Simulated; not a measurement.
# Th2RhSi3 (Th2Si3Rh-type): how the settings move a calculation

Aim: see which settings change the result for Th2RhSi3 (Th2Si3Rh-type), by how much, and at what cost.

Computed with an electronic-structure code (reference: DFT PBE, scalar-relativistic, plane waves, PAW, unless a step's input says otherwise).

13 further runs of the same task are left out: 13 set aside as unsound or not needed.

## (1) The starting structure

The structure is orthorhombic, space group Imm2 (No. 44). The conventional cell has a = 4.081 Å, b = 4.246 Å, c = 14.270 Å, α = 90.00°, β = 90.00°, γ = 90.00°. Around Rh (site symmetry mm2) lie 3 Si at 2.36 to 2.41 Å. Around Si (site symmetry mm2) lie 1 Si at 2.38 Å and 2 Rh at 2.41 Å and 6 Th at 3.15 to 3.18 Å. Si (site symmetry mm2) has 1 Rh at 2.36 Å and 2 Si at 2.39 Å and 6 Th at 3.15 to 3.22 Å as nearest neighbours. Si (site symmetry mm2) is surrounded by 3 Si at 2.38 to 2.39 Å and 6 Th at 3.17 Å. Th (site symmetry mm2) has 8 Si at 3.15 to 3.17 Å and 4 Rh at 3.20 Å as nearest neighbours. Around Th (site symmetry mm2) lie 2 Rh at 3.11 Å and 10 Si at 3.17 to 3.22 Å.

As a file:

```
CELL_PARAMETERS angstrom
-2.04057 2.12307 7.13486
2.04057 -2.12307 7.13486
2.04057 2.12307 -7.13486
ATOMIC_POSITIONS crystal
Rh 0.16458 0.66458 0.50000
Si 0.58460 0.58460 0.00000
Si 0.33024 0.83024 0.50000
Si 0.41790 0.41790 0.00000
Th 0.75263 0.25263 0.50000
Th 0.00005 0.00005 0.00000
```

## (2) The reference run

File input.yaml:

```yaml
crystal:
  lattice:
    - [-2.0405722481, 2.1230663998, 7.1348610977]
    - [2.0405722481, -2.1230663998, 7.1348610977]
    - [2.0405722481, 2.1230663998, -7.1348610977]
  atoms:
    - { symbol: Rh, position: [0.1645823626, 0.6645823626, 0.5] }
    - { symbol: Si, position: [0.5845971969, 0.5845971969, 0.0] }
    - { symbol: Si, position: [0.3302393516, 0.8302393516, 0.5] }
    - { symbol: Si, position: [0.4178952474, 0.4178952474, 0.0] }
    - { symbol: Th, position: [0.7526326936, 0.2526326936, 0.5] }
    - { symbol: Th, position: [5.2158e-05, 5.2158e-05, 0.0] }
basis:
  ecutwfc: 420
  ecutrho_ratio: 4
kpoints:
  mp_grid: { grid: [8, 8, 8] }
hamiltonian:
  xc: pbe
scf:
  occupations: { method: gaussian, width: 0.05 }
output:
  forces: true
  stress: true
  eigenvalues: true
relax:
  f_tol: 0.01
  max_steps: 40
  cell: { stress_tol: 0.1, fix: [volume] }
```

The run is started by

```sh
$ dft run input.yaml --threads 8 --pin off --max-ram 12288MiB --backend cpu --events-out ev --progress --plain --runs-dir out
```

From the output:

```text
[...]
Basis set: ecut = 420 eV, 2403 PW (Γ), FFT grids on a1+a3, a2+a3, a3, exchange–correlation on 60×60×108 points (8 copies of the dense FFT grid, shifted against one another)
[...]
k-points: 95 of 512 (time reversal used)
[...]
SCF iter   1: F=—  HF=-34783.182157 eV  |F-HF|=—  |Δ(HF+E_count)|=         —  Δρ=4.40e-3  dr2=4.13e-2  ethr=1.77e-3  ⟨swp⟩=6.6  Hψ=14171  notcnv=0
preconditioner: auto → Kerker (q_TF=auto, 2.369 Å⁻¹)  [metal: Δε(μ)=0.029 eV  Ē_g=9.102 eV  σ=0.050 eV  W_gap=0.31  n_scr=32 (ndim 8)  ℏωp=21.4 eV  f_vac=0.000  D(μ)=2.13/eV (n_scr^D=12)]
SCF iter   2: F=—  HF=-34783.180977 eV  |F-HF|=—  |Δ(HF+E_count)|=   1.18e-3  Δρ=2.40e-3  dr2=9.85e-3  ethr=7.79e-5  ⟨swp⟩=1.8  Hψ=4077  notcnv=0  defer=28
[...]
relax step   1: F+E_penalty+E_count = -34783.18018383 eV  Δ(F+E_penalty+E_count) = +0.000e0 eV  max|allowed force component| = 6.268e-3 eV/Å  Δτ_max = 0.0000 Å  P = +0.010 GPa  Ω = 123.641 Å³  fix = [volume]  reactions: volume +0.010 GPa  (7 SCF iters, dr2 thr
[...]
SCF iter   7: F=-34783.180184 eV  HF=-34783.180184 eV  |F-HF|=7.28e-12  |Δ(HF+E_count)|=  7.28e-12  Δρ=1.95e-8  dr2=3.75e-13  ethr=1.00e-12  ⟨swp⟩=1.0  Hψ=3135  notcnv=0
SCF iter   8: F=-34783.180184 eV  HF=-34783.180184 eV  |F-HF|=0.00e0  |Δ(HF+E_count)|=  7.28e-12  Δρ=7.55e-9  dr2=9.16e-14  ethr=1.00e-12  ⟨swp⟩=2.8  Hψ=8679  notcnv=0
[...]
relax step   2: F+E_penalty+E_count = -34783.18018384 eV  Δ(F+E_penalty+E_count) = -6.410e-9 eV  max|allowed force component| = 6.188e-3 eV/Å  Δτ_max = 0.0000 Å  P = +0.010 GPa  Ω = 123.641 Å³  fix = [volume]  reactions: volume +0.010 GPa  stress off target by
[...]
SCF converged after 8 iterations
Free energy (F): -34783.180184 eV
[...]
E sigma→0 (E₀):  -34783.178501 eV
[...]
Fermi energy:    14.154964 eV
[...]
  P = ⅓ Tr σ = 0.0099 GPa (0.099 kbar)
[...]
--- Relaxed structure (1 steps of the walk, 1 accepted, 1 SCFs on fresh bases) ---
[...]
```

Run time: 10 s. Hardware: 8 threads of Arm Neoverse V2, shared host; peak memory 0.73 GiB.

## (3) Changed: xc_grid 4, occupations.width 0.3

input.yaml, as its differences from that of step 2:

```diff
@@ -15,2 +15,3 @@
   ecutrho_ratio: 4
+  xc_grid: 4
 kpoints:
@@ -20,3 +21,3 @@
 scf:
-  occupations: { method: gaussian, width: 0.05 }
+  occupations: { method: gaussian, width: 0.3 }
 output:
@@ -24,6 +25,5 @@
   stress: true
-  eigenvalues: true
-relax:
-  f_tol: 0.01
-  max_steps: 40
-  cell: { stress_tol: 0.1, fix: [volume] }
+  write_density: true
+  write_potential: true
+  elf: true
+  volumetric_format: npy
```

The run is started by

```sh
$ dft run input.yaml --threads 8 --pin off --max-ram 12288MiB --backend cpu --events-out ev --progress --plain --runs-dir out
```

Standard output:

```text
Warning: RAYON_NUM_THREADS=8 ignored (pool sized by the plan → 8); use --threads N
basis.fft_grid_basis auto: the FFT boxes are laid along the combinations [[1, -1, 0], [0, 1, 0], [0, 1, 1]] of the cell's own vectors, 5.889, 7.719 and 4.081 Å long. The dense box has 40×54×30 points. Along the cell's own vectors, as sized, it would have 54×54×54, 2.43 times as many. Of the 4 symmetry operations that the crystal satisfies within crystal.symmetry.tolerance (time reversal apart; of a slab, those that keep its plane) the dense box along the cell's own vectors carries 4, and the one as laid loses 3 of those. basis.fft_grid_basis: typed keeps the cell's own vectors: state it where this run's energies or levels are differenced outside the engine with another run's, or held beside a run that keeps those vectors. Those combinations have planes normal to reciprocal vector 3, as the cell's own vectors have. Each planar average written beside output.write_density, output.write_potential has a row for each plane of the box: 30. The volumetric files lie along those combinations, not along the cell's own vectors: a cube or XSF file states them, and fields.json those of NumPy files.
Engine: dft, aarch64-unknown-linux-gnu
Pseudopotentials: kind: paw
Pseudopotential: Rh, paw, valence charge 17, recommended cutoff 420 eV (normal), Rh.paw
Pseudopotential: Si, paw, valence charge 4, recommended cutoff 420 eV (normal), Si.paw
Pseudopotential: Th, paw, valence charge 12, recommended cutoff 420 eV (normal), Th.paw
Functional definition: PBE
  parameter kappa = 0.804
  parameter beta = 0.06672455060314922
  exchange = pbe_x(kappa = kappa, mu = beta*pi^2/3)
  correlation = pbe_c(beta = beta)
Crystal: 6 atoms, lattice volume = 123.641 Å³
Basis set: ecut = 420 eV, 2403 PW (Γ), FFT grids on a1−a2, a2, a2+a3, exchange–correlation on 160×216×120 points (64 copies of the dense FFT grid, shifted against one another)
Bands: 33, of which v1, the nominal top of the filled ones, is band 27 counted from 1 (26 counted from 0)
Symmetry: 4 space group operations
Space group: Imm2 (ITA 44), of the structure as read, at distance tolerance 5.0e-5 Å
k-points: 95 of 512 (time reversal used)
Non-local potential: Rh, projectors of the file, l = 0: 3, l = 1: 2, l = 2: 2, l = 3: 1
Non-local potential: Si, projectors of the file, l = 0: 2, l = 1: 2, l = 2: 2
Non-local potential: Th, projectors of the file, l = 0: 3, l = 1: 2, l = 2: 2, l = 3: 3
PAW form: soft (Blöchl's): semilocal exchange-correlation on the pseudo side does not see the compensation charge
PAW one-centre angular grid: Rh, 590 points (default); XC on 64 Gauss nodes
PAW one-centre angular grid: Si, 110 points (default); XC on 64 Gauss nodes
PAW one-centre angular grid: Th, 590 points (default); XC on 64 Gauss nodes
Initial density: superposition of atomic densities (neutral atoms: chi_scale 0, normalization atom), corrected by the library's trained network
Initial wavefunctions: pseudopotential atomic-orbital guess
Functional: x = pbe(κ = 0.804, μ = 0.2195149727645171), c = pbe(β = 0.06672455060314922)
SCF iter   1: F=—  HF=-34783.239429 eV  |F-HF|=—  |Δ(HF+E_count)|=         —  Δρ=4.20e-3  dr2=2.83e-2  ethr=1.77e-3  ⟨swp⟩=5.7  Hψ=13097  notcnv=0
preconditioner: auto → Kerker (q_TF=auto, 2.369 Å⁻¹)  [metal: Δε(μ)=0.010 eV  Ē_g=9.106 eV  σ=0.300 eV  W_gap=0.02  n_scr=32 (ndim 8)  ℏωp=21.4 eV  f_vac=0.000  D(μ)=2.70/eV (n_scr^D=16)]
SCF iter   2: F=—  HF=-34783.239623 eV  |F-HF|=—  |Δ(HF+E_count)|=   1.94e-4  Δρ=2.31e-3  dr2=6.88e-3  ethr=5.34e-5  ⟨swp⟩=1.8  Hψ=4102  notcnv=0
SCF iter   3: F=—  HF=-34783.239390 eV  |F-HF|=—  |Δ(HF+E_count)|=   2.33e-4  Δρ=7.13e-4  dr2=1.08e-3  ethr=1.30e-5  ⟨swp⟩=2.1  Hψ=4317  notcnv=0
SCF iter   4: F=—  HF=-34783.239309 eV  |F-HF|=—  |Δ(HF+E_count)|=   8.11e-5  Δρ=1.87e-4  dr2=8.48e-5  ethr=2.03e-6  ⟨swp⟩=2.4  Hψ=4491  notcnv=0
SCF iter   5: F=—  HF=-34783.239305 eV  |F-HF|=—  |Δ(HF+E_count)|=   4.30e-6  Δρ=4.45e-5  dr2=2.97e-6  ethr=1.60e-7  ⟨swp⟩=2.4  Hψ=4483  notcnv=0
SCF iter   6: F=—  HF=-34783.239305 eV  |F-HF|=—  |Δ(HF+E_count)|=   6.42e-8  Δρ=1.39e-5  dr2=4.22e-7  ethr=5.60e-9  ⟨swp⟩=2.3  Hψ=4886  notcnv=0
SCF iter   7: F=-34783.239305 eV  HF=-34783.239305 eV  |F-HF|=1.27e-8  |Δ(HF+E_count)|=   1.88e-8  Δρ=2.29e-6  dr2=1.76e-8  ethr=1.89e-10  ⟨swp⟩=14.0  Hψ=24506  notcnv=0
SCF 1 converged in 7 iterations: F = -34783.239305 eV  dr2 = 1.76e-8
SCF converged after 7 iterations
Free energy (F): -34783.239305 eV
Harris-Foulkes:  -34783.239305 eV  (|F-HF|=1.27e-8)
Internal energy: -34783.117147 eV  (E = F + TS)
E sigma→0 (E₀):  -34783.178226 eV
Entropy (-TS):   -0.122158 eV (-20.360 meV/atom)
Fermi energy:    14.125549 eV
--- Per-component energies (eV) ---
  E_band       = -159.096207
  E_kinetic    = 1151.135155
  E_local      = -3678.680312  (includes V_loc(G=0)·N_el)
  E_nonlocal   = 747.517156
  E_hartree    = 1385.901409
  E_xc         = -1169.072109
  E_vxc        = -779.114908  (∫ρ·V_xc dr)
  E_paw        = -29222.362798  (= ΣΔE_a)
  E_vpaw       = -371.762228  (= ΣTr[D̂ρ^β])
  E_aug_tail   = 0.000911  (compensation charges beyond the density's cutoff)
  E_ewald      = -3997.556558
  E_smearing   = -0.122158  (= −TS)
  E_closure    = 0.000000  (closes the sum)
  Σ components = -34783.239305   (vs F -34783.239305, Δ=0.00e0)
--- Forces (eV/Å), atoms counted from 1 ---
  atom   1  Rh    -0.00000000     0.00000000    -0.00182733
  atom   2  Si     0.00000000    -0.00000000    -0.00884732
  atom   3  Si    -0.00000000     0.00000000     0.06705713
  atom   4  Si     0.00000000    -0.00000000    -0.04134600
  atom   5  Th     0.00000000     0.00000000     0.00849576
  atom   6  Th     0.00000000    -0.00000000    -0.02356064
  max |Σ_I F_I| component: 2.84e-5 eV/Å
--- Stress (GPa, compression-positive) ---
        0.402382       0.000000      -0.000000
        0.000000      -0.178764       0.000000
       -0.000000       0.000000      -0.098318
  P = ⅓ Tr σ = 0.0418 GPa (0.418 kbar)
--- Band table (eV; the first three rows and the last of 95) ---
  k-point 0: bands = ["-64.1657", "-32.1964", "-32.1269", "-31.9670", "-25.3051", "-25.2635", "-3.7156", "-3.1965", "-3.1813", "-3.1147", "-3.0548", "-3.0226", "3.2082", "5.9724", "7.5673", "9.9826", "10.4112", "10.8009", "10.8870", "11.4332", "11.4833", "11.7067", "12.1581", "13.0204", "13.3467", "13.6074", "13.6272", "14.8480", "15.1349", "15.4991", "15.5023", "15.7649", "16.0449"]
  k-point 1: bands = ["-64.1656", "-32.1962", "-32.1273", "-31.9675", "-25.3005", "-25.2607", "-3.6665", "-3.2690", "-3.2411", "-3.1940", "-3.1390", "-3.0135", "3.5592", "6.0475", "7.7598", "9.7583", "10.1949", "10.2501", "10.8190", "11.2210", "11.5377", "11.8614", "12.4621", "13.0618", "13.3703", "13.5551", "13.7217", "14.7717", "14.7988", "15.3287", "15.7827", "15.8685", "16.1060"]
  k-point 2: bands = ["-64.1656", "-32.1958", "-32.1281", "-31.9686", "-25.2900", "-25.2540", "-3.5618", "-3.4183", "-3.3684", "-3.3439", "-3.2827", "-3.0285", "4.2599", "6.0530", "7.6944", "9.5250", "9.8396", "10.3424", "10.5725", "11.2275", "11.4925", "11.9059", "11.9560", "12.7593", "13.3839", "13.6080", "14.6557", "14.7482", "15.0384", "15.2518", "15.5338", "16.1292", "16.2745"]
  k-point 94: bands = ["-64.1657", "-32.1964", "-32.1269", "-31.9670", "-25.3001", "-25.2686", "-3.4750", "-3.3082", "-3.2526", "-3.1396", "-3.1235", "-3.0289", "3.6056", "5.1255", "8.3774", "10.1711", "10.3273", "10.5586", "10.6009", "11.4864", "11.6644", "11.7118", "11.8011", "12.4838", "13.5316", "13.6521", "13.9579", "15.1086", "15.1842", "15.2250", "15.7336", "16.0385", "16.1389"]
```

Run time: 6.6 s. Hardware: 8 threads of Arm Neoverse V2, shared host; peak memory 0.83 GiB.

Changing the numerical grids and smearing moves the energy by 0.0 meV/atom (σ→0 values), and the largest force goes from 0.01 to 0.07 eV/Å.

## (4) Changing settings: xc rpbe

input.yaml, as its differences from that of step 2:

```diff
@@ -18,3 +18,3 @@
 hamiltonian:
-  xc: pbe
+  xc: rpbe
 scf:
@@ -24,6 +24,5 @@
   stress: true
-  eigenvalues: true
-relax:
-  f_tol: 0.01
-  max_steps: 40
-  cell: { stress_tol: 0.1, fix: [volume] }
+  write_density: true
+  write_potential: true
+  elf: true
+  volumetric_format: npy
```

The run is started by

```sh
$ dft run input.yaml --threads 8 --pin off --max-ram 12288MiB --backend cpu --events-out ev --progress --plain --runs-dir out
```

Standard output:

```text
Warning: RAYON_NUM_THREADS=8 ignored (pool sized by the plan → 8); use --threads N
basis.fft_grid_basis auto: the FFT boxes are laid along the combinations [[1, -1, 0], [0, 1, 0], [0, 1, 1]] of the cell's own vectors, 5.889, 7.719 and 4.081 Å long. The dense box has 40×54×30 points. Along the cell's own vectors, as sized, it would have 54×54×54, 2.43 times as many. Of the 4 symmetry operations that the crystal satisfies within crystal.symmetry.tolerance (time reversal apart; of a slab, those that keep its plane) the dense box along the cell's own vectors carries 4, and the one as laid loses 3 of those. basis.fft_grid_basis: typed keeps the cell's own vectors: state it where this run's energies or levels are differenced outside the engine with another run's, or held beside a run that keeps those vectors. Those combinations have planes normal to reciprocal vector 3, as the cell's own vectors have. Each planar average written beside output.write_density, output.write_potential has a row for each plane of the box: 30. The volumetric files lie along those combinations, not along the cell's own vectors: a cube or XSF file states them, and fields.json those of NumPy files.
[... 5 set-up lines as earlier in the session ...]
Functional definition: RPBE
[... 2 set-up lines as earlier in the session ...]
  exchange = rpbe_x(kappa = kappa, mu = beta*pi^2/3)
[... 1 set-up line as earlier in the session ...]
Crystal: 6 atoms, lattice volume = 123.641 Å³
Basis set: ecut = 420 eV, 2403 PW (Γ), FFT grids on a1−a2, a2, a2+a3, exchange–correlation on 80×108×60 points (8 copies of the dense FFT grid, shifted against one another)
Bands: 33, of which v1, the nominal top of the filled ones, is band 27 counted from 1 (26 counted from 0)
[... 2 set-up lines as earlier in the session ...]
k-points: 95 of 512 (time reversal used)
[... 4 set-up lines as earlier in the session ...]
PAW frozen core: Rh, regenerated for the run's functional, and the local potential with it (the file was generated under x = pbe(κ = 0.804, μ = 0.2195149727645171), c = pbe(β = 0.06672455060314922))
PAW frozen core: Si, regenerated for the run's functional, and the local potential with it (the file was generated under x = pbe(κ = 0.804, μ = 0.2195149727645171), c = pbe(β = 0.06672455060314922))
PAW frozen core: Th, regenerated for the run's functional, and the local potential with it (the file was generated under x = pbe(κ = 0.804, μ = 0.2195149727645171), c = pbe(β = 0.06672455060314922))
[... 5 set-up lines as earlier in the session ...]
Functional: x = rpbe, c = pbe(β = 0.06672455060314922)
SCF iter   1: F=—  HF=-34836.147825 eV  |F-HF|=—  |Δ(HF+E_count)|=         —  Δρ=5.16e-3  dr2=6.18e-2  ethr=1.77e-3  ⟨swp⟩=6.6  Hψ=14167  notcnv=0
preconditioner: auto → Kerker (q_TF=auto, 2.369 Å⁻¹)  [metal: Δε(μ)=0.033 eV  Ē_g=9.100 eV  σ=0.050 eV  W_gap=0.36  n_scr=32 (ndim 8)  ℏωp=21.4 eV  f_vac=0.000  D(μ)=2.20/eV (n_scr^D=12)]
SCF iter   2: F=—  HF=-34836.145182 eV  |F-HF|=—  |Δ(HF+E_count)|=   2.64e-3  Δρ=3.20e-3  dr2=1.58e-2  ethr=1.17e-4  ⟨swp⟩=2.5  Hψ=5024  notcnv=0  defer=84
SCF iter   3: F=—  HF=-34836.143763 eV  |F-HF|=—  |Δ(HF+E_count)|=   1.42e-3  Δρ=1.42e-3  dr2=3.21e-3  ethr=2.97e-5  ⟨swp⟩=2.3  Hψ=3933  notcnv=0  defer=84
SCF iter   4: F=—  HF=-34836.143434 eV  |F-HF|=—  |Δ(HF+E_count)|=   3.28e-4  Δρ=2.58e-4  dr2=1.21e-4  ethr=6.05e-6  ⟨swp⟩=2.0  Hψ=4361  notcnv=0  defer=84
SCF iter   5: F=—  HF=-34836.143427 eV  |F-HF|=—  |Δ(HF+E_count)|=   7.55e-6  Δρ=5.41e-5  dr2=7.99e-6  ethr=2.28e-7  ⟨swp⟩=2.0  Hψ=4370  notcnv=0  defer=84
SCF iter   6: F=—  HF=-34836.143430 eV  |F-HF|=—  |Δ(HF+E_count)|=   3.36e-6  Δρ=1.70e-5  dr2=5.81e-7  ethr=1.51e-8  ⟨swp⟩=2.9  Hψ=5092  notcnv=0  defer=103
SCF iter   7: F=-34836.143430 eV  HF=-34836.143430 eV  |F-HF|=1.82e-9  |Δ(HF+E_count)|=   1.44e-8  Δρ=3.12e-6  dr2=1.15e-8  ethr=1.89e-10  ⟨swp⟩=16.8  Hψ=24477  notcnv=0
SCF 1 converged in 7 iterations: F = -34836.143430 eV  dr2 = 1.15e-8
SCF converged after 7 iterations
Free energy (F): -34836.143430 eV
Harris-Foulkes:  -34836.143430 eV  (|F-HF|=1.82e-9)
Internal energy: -34836.139938 eV  (E = F + TS)
E sigma→0 (E₀):  -34836.141684 eV
Entropy (-TS):   -0.003492 eV (-0.582 meV/atom)
Fermi energy:    14.237633 eV
--- Per-component energies (eV) ---
  E_band       = -154.978875
  E_kinetic    = 1151.160760
  E_local      = -3675.813593  (includes V_loc(G=0)·N_el)
  E_nonlocal   = 743.875915
  E_hartree    = 1386.585622
  E_xc         = -1170.249096
  E_vxc        = -778.112885  (∫ρ·V_xc dr)
  E_paw        = -29273.892155  (= ΣΔE_a)
  E_vpaw       = -369.258631  (= ΣTr[D̂ρ^β])
  E_aug_tail   = 0.000943  (compensation charges beyond the density's cutoff)
  E_ewald      = -3997.556558
  E_core_change = -0.251776  (= ΣΔE_core)
  E_smearing   = -0.003492  (= −TS)
  E_closure    = 0.000000  (closes the sum)
  Σ components = -34836.143430   (vs F -34836.143430, Δ=0.00e0)
--- Forces (eV/Å), atoms counted from 1 ---
  atom   1  Rh    -0.00000000     0.00000000     0.00188576
  atom   2  Si     0.00000000    -0.00000000    -0.04195481
  atom   3  Si    -0.00000000     0.00000000     0.05006463
  atom   4  Si     0.00000000    -0.00000000     0.00023039
  atom   5  Th     0.00000000     0.00000000     0.03938254
  atom   6  Th     0.00000000    -0.00000000    -0.04965795
  max |Σ_I F_I| component: 4.94e-5 eV/Å
--- Stress (GPa, compression-positive) ---
        1.827245      -0.000000      -0.000000
       -0.000000       2.007802       0.000000
       -0.000000       0.000000       2.160046
  P = ⅓ Tr σ = 1.9984 GPa (19.984 kbar)
--- Band table (eV; the first three rows and the last of 95) ---
  k-point 0: bands = ["-64.0795", "-32.1114", "-32.0402", "-31.8818", "-25.2218", "-25.1842", "-3.6441", "-3.1294", "-3.1091", "-3.0477", "-2.9869", "-2.9535", "3.2798", "6.0546", "7.6545", "10.0653", "10.4974", "10.8603", "10.9869", "11.5164", "11.5756", "11.7666", "12.2357", "13.1063", "13.4310", "13.6833", "13.7042", "14.9253", "15.2180", "15.5773", "15.5810", "15.8333", "16.1189"]
  k-point 1: bands = ["-64.0795", "-32.1112", "-32.0406", "-31.8823", "-25.2172", "-25.1815", "-3.5952", "-3.2013", "-3.1695", "-3.1262", "-3.0709", "-2.9444", "3.6301", "6.1310", "7.8471", "9.8284", "10.2741", "10.3274", "10.9101", "11.3077", "11.6271", "11.9374", "12.5402", "13.1385", "13.4486", "13.6339", "13.8036", "14.8519", "14.8781", "15.4111", "15.8592", "15.9392", "16.1808"]
  k-point 2: bands = ["-64.0795", "-32.1108", "-32.0415", "-31.8834", "-25.2064", "-25.1750", "-3.4910", "-3.3499", "-3.2981", "-3.2736", "-3.2144", "-2.9592", "4.3302", "6.1370", "7.7786", "9.5918", "9.9163", "10.4200", "10.6583", "11.3157", "11.5791", "11.9840", "12.0463", "12.8360", "13.4634", "13.6887", "14.7358", "14.8298", "15.1163", "15.3331", "15.6166", "16.1998", "16.3488"]
  k-point 94: bands = ["-64.0795", "-32.1114", "-32.0402", "-31.8819", "-25.2161", "-25.1900", "-3.4046", "-3.2376", "-3.1832", "-3.0723", "-3.0537", "-2.9613", "3.6735", "5.2114", "8.4663", "10.2503", "10.4130", "10.6251", "10.6984", "11.5787", "11.7249", "11.8030", "11.8744", "12.5604", "13.6123", "13.7307", "14.0410", "15.1780", "15.2641", "15.2990", "15.8033", "16.1172", "16.2157"]
```

It took 6.5 s on 8 threads of Arm Neoverse V2, shared host; peak memory 0.73 GiB.

A change of functional puts the total energy on another scale; the pressure goes from 0.0 to 2.0 GPa and the largest force goes from 0.01 to 0.05 eV/Å. At this fixed cell a higher pressure means that this functional prefers a larger volume than the reference.

(Part 1 of 2 ends here.)
